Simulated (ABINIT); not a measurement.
# B2W (P6/mmm) in ABINIT: further runs

Runs on B2W. Level: LDA. Tasks: single point.

Program: ABINIT 10.8.3 (patched build). These are calculated values, not measurements. Logs are shortened: lines on timing, memory, paths and dates and some standing lists are left out, and cuts for length are marked. The log counts tension as positive stress, the text compression.

## 1. The structure

It takes space group P6/mmm (No. 191, hexagonal). Conventional cell: a = 3.020 Å, b = 3.020 Å, c = 3.050 Å, α = 90.00°, β = 90.00°, γ = 120.00°. W (site symmetry 6/mmm) is surrounded by 12 B at 2.32 Å. B (site symmetry -6m2) has 3 B at 1.74 Å as nearest neighbours.

## 2. Single point, LDA

Contents of run.abi:

```
# Pseudopotentials
pp_dirpath "./"
pseudos "W.upf, B.upf"

# Structure
acell 5.7069728964 5.7069728963 5.7636646801
rprim
     1.0000000000     0.0000000000     0.0000000000
    -0.5000000000     0.8660254038     0.0000000000
     0.0000000000     0.0000000000     1.0000000000
ntypat 2
znucl 74 5
natom 3
typat 1 2 2
xred
     0.0000000000     0.0000000000     0.0000000000
     0.6666666667     0.3333333333     0.5000000000
     0.3333333333     0.6666666667     0.5000000000

# Plane-wave basis
ecut 38.0

# k points
kptopt 1
ngkpt 8 8 7
nshiftk 1
shiftk 0.0 0.0 0.0

# Exchange and correlation
ixc 7

# Bands and occupations
nband 14
occopt 3
tsmear 0.00183747

# SCF cycle
nstep 100
tolvrs 1.0e-10

# Output
iomode 3
prtwf 0
prteig 0
prtebands 0
enunit 1
prtden 1
prtvha 1
prtvclmb 1
prtpot 1
prtelf 1
```

Potentials or basis: PseudoDojo NC SR LDA v0.4.1 standard.

On the command line:

```bash
> abinit run.abi > log 2>&1
```

run.abo:

```text
.Version 10.8.3 of ABINIT
 Symmetries : space group P6/m m m (#191); Bravais hP (primitive hexag.)
================================================================================
 Values of the parameters that define the memory need of the present run
     intxc =       0    ionmov =       0      iscf =       7    lmnmax =       8
     lnmax =       8     mgfft =      32  mpssoang =       4    mqgrid =    3001
     natom =       3  nloc_mem =       1    nspden =       1   nspinor =       1
    nsppol =       1      nsym =      24    n1xccc =    2501    ntypat =       2
    occopt =       3   xclevel =       1
       mpw =        1835          nfft =       32768          nkpt =          40
================================================================================
================================================================================

--------------------------------------------------------------------------------
------------- Echo of variables that govern the present computation ------------
--------------------------------------------------------------------------------
 -outvars: echo values of preprocessed input variables --------
            acell      5.7069728964E+00  5.7069728963E+00  5.7636646801E+00 Bohr
              amu      1.83850000E+02  1.08110000E+01
             ecut      3.80000000E+01 Hartree
           enunit           1
              ixc           7
         kptrlatt        8    0    0      0    8    0      0    0    7
          kptrlen      4.03456528E+01
            natom           3
            nband          14
            ngfft          32      32      32
             nkpt          40
            nstep         100
             nsym          24
           ntypat           2
           occopt           3
        prtebands           0
           prteig           0
           prtelf           1
           prtpot           1
         prtvclmb           1
           prtvha           1
            prtwf           0
            rprim      1.0000000000E+00  0.0000000000E+00  0.0000000000E+00
                      -5.0000000000E-01  8.6602540380E-01  0.0000000000E+00
                       0.0000000000E+00  0.0000000000E+00  1.0000000000E+00
          spgroup         191
           tolvrs      1.00000000E-10
           tsmear      1.83747000E-03 Hartree
            typat      1  2  2
           xangst      0.0000000000E+00  0.0000000000E+00  0.0000000000E+00
                       1.5099999990E+00  8.7179890589E-01  1.5249999990E+00
                       1.7639370789E-11  1.7435978118E+00  1.5249999990E+00
            xcart      0.0000000000E+00  0.0000000000E+00  0.0000000000E+00
                       2.8534864482E+00  1.6474611690E+00  2.8818323400E+00
                       3.3333579824E-11  3.2949223380E+00  2.8818323400E+00
             xred      0.0000000000E+00  0.0000000000E+00  0.0000000000E+00
                       6.6666666667E-01  3.3333333333E-01  5.0000000000E-01
                       3.3333333333E-01  6.6666666667E-01  5.0000000000E-01
            znucl       74.00000    5.00000

[... 121 lines left out ...]
 Mean square residual over all n,k,spin=   10.915E-06; max=  33.775E-04
 reduced coordinates (array xred) for    3 atoms
       0.000000000000      0.000000000000      0.000000000000
       0.666666666667      0.333333333333      0.500000000000
       0.333333333333      0.666666666667      0.500000000000
 rms dE/dt=  1.0761E-28; max dE/dt=  1.0097E-28; dE/dt below (all hartree)
    1       0.000000000000      0.000000000000      0.000000000000
    2       0.000000000000     -0.000000000000      0.000000000000
    3      -0.000000000000     -0.000000000000      0.000000000000

 cartesian coordinates (angstrom) at end:
    1      0.00000000000000     0.00000000000000     0.00000000000000
    2      1.50999999899240     0.87179890588989     1.52499999896315
    3      0.00000000001764     1.74359781177979     1.52499999896315

 cartesian forces (hartree/bohr) at end:
    1     -0.00000000000000    -0.00000000000000    -0.00000000000000
    2     -0.00000000000000    -0.00000000000000    -0.00000000000000
    3      0.00000000000000     0.00000000000000    -0.00000000000000
 frms,max,avg= 1.6051531E-29 3.0645395E-29   0.000E+00  0.000E+00  0.000E+00 h/b

 cartesian forces (eV/Angstrom) at end:
    1     -0.00000000000000    -0.00000000000000    -0.00000000000000
    2     -0.00000000000000    -0.00000000000000    -0.00000000000000
    3      0.00000000000000     0.00000000000000    -0.00000000000000
 frms,max,avg= 8.2540290E-28 1.5758496E-27   0.000E+00  0.000E+00  0.000E+00 e/A
 length scales=  5.706972896400  5.706972896300  5.763664680100 bohr
              =  3.019999997967  3.019999997914  3.049999997926 angstroms
 Fermi (or HOMO) energy (eV) =  19.67083   Average Vxc (eV)= -14.52898
 Eigenvalues (   eV  ) for nkpt=  40  k points:
 kpt#   1, nband= 14, wtk=  0.00223, kpt=  0.0000  0.0000  0.0000 (reduced coord)
 -55.61411  -19.93194  -19.67976  -19.67976    2.91361   13.26465   13.26465   13.37660
  15.83964   19.91542   19.91542   22.85636   22.86008   23.08196
 prteigrs : prtvol=0 or 1, do not print more k-points.

--- !EnergyTerms
iteration_state     : {dtset: 1, }
comment             : Components of total free energy in Hartree
kinetic             :  2.51435231366817E+01
hartree             :  8.91109566227141E+00
xc                  : -1.91718402513570E+01
Ewald energy        : -6.75712850612342E+01
psp_core            :  2.17302515528351E+00
local_psp           : -4.40466695278184E+01
non_local_psp       :  1.27133961877787E+01
internal            : -8.18487546983942E+01
'-kT*entropy'       : -4.56498032360091E-04
total_energy        : -8.18492111964266E+01
total_energy_eV     : -2.22723049979484E+03
band_energy         : -3.02729095159682E+00
...

 Cartesian components of stress tensor (hartree/bohr^3)
  sigma(1 1)= -5.52862715E-04  sigma(3 2)=  0.00000000E+00
  sigma(2 2)= -5.52862715E-04  sigma(3 1)=  0.00000000E+00
  sigma(3 3)= -1.11797718E-03  sigma(2 1)= -1.29630948E-13

-Cartesian components of stress tensor (GPa)         [Pressure=  2.1808E+01 GPa]
- sigma(1 1)= -1.62657827E+01  sigma(3 2)=  0.00000000E+00
- sigma(2 2)= -1.62657827E+01  sigma(3 1)=  0.00000000E+00
- sigma(3 3)= -3.28920241E+01  sigma(2 1)= -3.81387416E-09

== END DATASET(S) ==============================================================
================================================================================

 -outvars: echo values of variables after computation  --------
            acell      5.7069728964E+00  5.7069728963E+00  5.7636646801E+00 Bohr
           etotal     -8.1849211196E+01
            fcart     -0.0000000000E+00 -2.7240350929E-29 -0.0000000000E+00
                      -1.7693126935E-29 -3.4050438660E-30 -0.0000000000E+00
                       1.7693126935E-29  3.0645394795E-29 -0.0000000000E+00
            rprim      1.0000000000E+00  0.0000000000E+00  0.0000000000E+00
                      -5.0000000000E-01  8.6602540380E-01  0.0000000000E+00
                       0.0000000000E+00  0.0000000000E+00  1.0000000000E+00
           strten     -5.5286271524E-04 -5.5286271525E-04 -1.1179771768E-03
                       0.0000000000E+00  0.0000000000E+00 -1.2963094801E-13
           xangst      0.0000000000E+00  0.0000000000E+00  0.0000000000E+00
                       1.5099999990E+00  8.7179890589E-01  1.5249999990E+00
                       1.7639370789E-11  1.7435978118E+00  1.5249999990E+00
             xred      0.0000000000E+00  0.0000000000E+00  0.0000000000E+00
                       6.6666666667E-01  3.3333333333E-01  5.0000000000E-01
                       3.3333333333E-01  6.6666666667E-01  5.0000000000E-01
 Calculation completed.
```

Wall time 30 s (1 thread of Arm Neoverse V1, shared host); peak memory 0.07 GiB.

Results:

- Free energy: -2227.2305 eV
- Pressure: 21.8 GPa
- Band gap on the k mesh: none (metal or under the smearing width)
- Valence electrons inside the program's atomic spheres: W 10.33; B 3.06

Caveat: so large a pressure means that the cell lies far from this level's equilibrium, or that cutoff or potentials fall short. Spin-orbit coupling is left out, which matters for the levels of W.

## 3. Single point, LDA

Contents of run.abi:

```
pp_dirpath "./"
pseudos "W.upf, B.upf"

acell 3*1.0
rprim
     5.7069728964     0.0000000000     0.0000000000
    -2.8534864482     4.9423835069     0.0000000000
     0.0000000000     0.0000000000     5.7636646801
ntypat 2
znucl 74 5
natom 3
typat 1 2 2
xcart
     0.0000000000     0.0000000000     0.0000000000
     2.8534864485     1.6474611688     2.8818323401
    -0.0000000003     3.2949223381     2.8818323401

ecut 30.0

kptopt 1
ngkpt 8 8 7
nshiftk 1
shiftk 0.0 0.0 0.0

ixc 7

nband 14
occopt 3
tsmear 0.05 eV

nstep 100
tolvrs 1.0e-10

iomode 3
prtwf 0
prtden 0
prteig 0
prtebands 0
enunit 2
```

Potentials or basis: PseudoDojo NC SR LDA v0.4.1 standard.

On the command line:

```bash
> mpirun --bind-to none -np 4 abinit run.abi > log 2>&1
```

run.abo:

```text
.Version 10.8.3 of ABINIT
 Symmetries : space group P6/m m m (#191); Bravais hP (primitive hexag.)
================================================================================
 Values of the parameters that define the memory need of the present run
     intxc =       0    ionmov =       0      iscf =       7    lmnmax =       8
     lnmax =       8     mgfft =      30  mpssoang =       4    mqgrid =    3001
     natom =       3  nloc_mem =       1    nspden =       1   nspinor =       1
    nsppol =       1      nsym =      24    n1xccc =    2501    ntypat =       2
    occopt =       3   xclevel =       1
       mpw =        1288          nfft =       27000          nkpt =          40
================================================================================
================================================================================

--------------------------------------------------------------------------------
------------- Echo of variables that govern the present computation ------------
[... 219 lines left out ...]
================================================================================

 -outvars: echo values of variables after computation  --------
            acell      1.0000000000E+00  1.0000000000E+00  1.0000000000E+00 Bohr
           etotal     -8.1848116817E+01
            fcart     -0.0000000000E+00 -0.0000000000E+00 -0.0000000000E+00
                      -0.0000000000E+00 -0.0000000000E+00 -0.0000000000E+00
                      -0.0000000000E+00 -0.0000000000E+00 -0.0000000000E+00
            rprim      5.7069728964E+00  0.0000000000E+00  0.0000000000E+00
                      -2.8534864482E+00  4.9423835069E+00  0.0000000000E+00
                       0.0000000000E+00  0.0000000000E+00  5.7636646801E+00
           strten     -5.2413483184E-04 -5.2413483136E-04 -1.0869449709E-03
                       0.0000000000E+00  0.0000000000E+00  0.0000000000E+00
           xangst      0.0000000000E+00  0.0000000000E+00  0.0000000000E+00
                       1.5099999990E+00  8.7179890587E-01  1.5249999990E+00
                       2.7940612768E-16  1.7435978117E+00  1.5249999990E+00
             xred      0.0000000000E+00  0.0000000000E+00  0.0000000000E+00
                       6.6666666667E-01  3.3333333333E-01  5.0000000000E-01
                       3.3333333333E-01  6.6666666667E-01  5.0000000000E-01
 Calculation completed.
```

Wall time 5.8 s (4 MPI ranks of Intel Xeon Platinum 8488C (Sapphire Rapids), shared host); peak memory 0.24 GiB.

What came out:

```
Free energy                                           : -2227.2007 eV
Pressure                                              : 20.9 GPa
Band gap on the k mesh                                : none (metal or under the smearing width)
Valence electrons inside the program's atomic spheres : W 10.34; B 3.04
```

Stress tensor (GPa, compression positive):
```
15.42  0.00  0.00
 0.00 15.42  0.00
 0.00  0.00 31.98
```

Caveat: so large a pressure means that the cell lies far from this level's equilibrium, or that cutoff or potentials fall short. The run has no spin-orbit coupling, so splittings on W are missing.

## 4. Single point, LDA

Contents of run.abi:

```
# Pseudopotentials
pp_dirpath "./"
pseudos "W.upf, B.upf"

# Structure
acell 3*1.0
rprim
     5.7069728964     0.0000000000     0.0000000000
    -2.8534864482     4.9423835069     0.0000000000
     0.0000000000     0.0000000000     5.7636646801
ntypat 2
znucl 74 5
natom 3
typat 1 2 2
xred
     0.0000000000     0.0000000000     0.0000000000
     0.6666666667     0.3333333333     0.5000000000
     0.3333333333     0.6666666667     0.5000000000

# Plane-wave basis
ecut 30.0

# k points
kptopt 1
ngkpt 8 8 7
nshiftk 1
shiftk 0.0 0.0 0.0

# Exchange and correlation
ixc 7

# Bands and occupations
nband 14
occopt 3
tsmear 0.05 eV

# SCF cycle
nstep 100
tolvrs 1.0e-10

# Output
iomode 3
prtwf 0
prtden 0
prteig 0
prtebands 0
enunit 1
```

Potentials or basis: PseudoDojo NC SR LDA v0.4.1 standard.

On the command line:

```bash
> mpirun --bind-to none -np 4 abinit run.abi > log 2>&1
```

run.abo:

```text
.Version 10.8.3 of ABINIT
 Symmetries : space group P6/m m m (#191); Bravais hP (primitive hexag.)
================================================================================
 Values of the parameters that define the memory need of the present run
     intxc =       0    ionmov =       0      iscf =       7    lmnmax =       8
     lnmax =       8     mgfft =      30  mpssoang =       4    mqgrid =    3001
     natom =       3  nloc_mem =       1    nspden =       1   nspinor =       1
    nsppol =       1      nsym =      24    n1xccc =    2501    ntypat =       2
    occopt =       3   xclevel =       1
       mpw =        1288          nfft =       27000          nkpt =          40
================================================================================
================================================================================

--------------------------------------------------------------------------------
------------- Echo of variables that govern the present computation ------------
[... 209 lines left out ...]
================================================================================

 -outvars: echo values of variables after computation  --------
            acell      1.0000000000E+00  1.0000000000E+00  1.0000000000E+00 Bohr
           etotal     -8.1848116817E+01
            fcart     -0.0000000000E+00 -0.0000000000E+00 -0.0000000000E+00
                       2.3590835913E-29  4.0860526395E-29 -0.0000000000E+00
                      -2.3590835913E-29 -4.0860526395E-29 -0.0000000000E+00
            rprim      5.7069728964E+00  0.0000000000E+00  0.0000000000E+00
                      -2.8534864482E+00  4.9423835069E+00  0.0000000000E+00
                       0.0000000000E+00  0.0000000000E+00  5.7636646801E+00
           strten     -5.2413483184E-04 -5.2413483136E-04 -1.0869449709E-03
                       0.0000000000E+00  0.0000000000E+00  0.0000000000E+00
           xangst      0.0000000000E+00  0.0000000000E+00  0.0000000000E+00
                       1.5099999990E+00  8.7179890587E-01  1.5249999990E+00
                      -3.8665744795E-17  1.7435978117E+00  1.5249999990E+00
             xred      0.0000000000E+00  0.0000000000E+00  0.0000000000E+00
                       6.6666666667E-01  3.3333333333E-01  5.0000000000E-01
                       3.3333333333E-01  6.6666666667E-01  5.0000000000E-01
 Calculation completed.
```

Run time: 5.7 s. Hardware: 4 MPI ranks of Arm Neoverse V2, shared host; peak memory 0.2 GiB.

What came out:

```yaml
Free_energy: -2227.2007 eV
Pressure: 20.9 GPa
Band_gap_on_the_k_mesh: none (metal or under the smearing width)
Valence_electrons_inside_the_program's_atomic_spheres: W 10.34; B 3.04
```

Caveat: so large a pressure means that the cell lies far from this level's equilibrium, or that cutoff or potentials fall short.
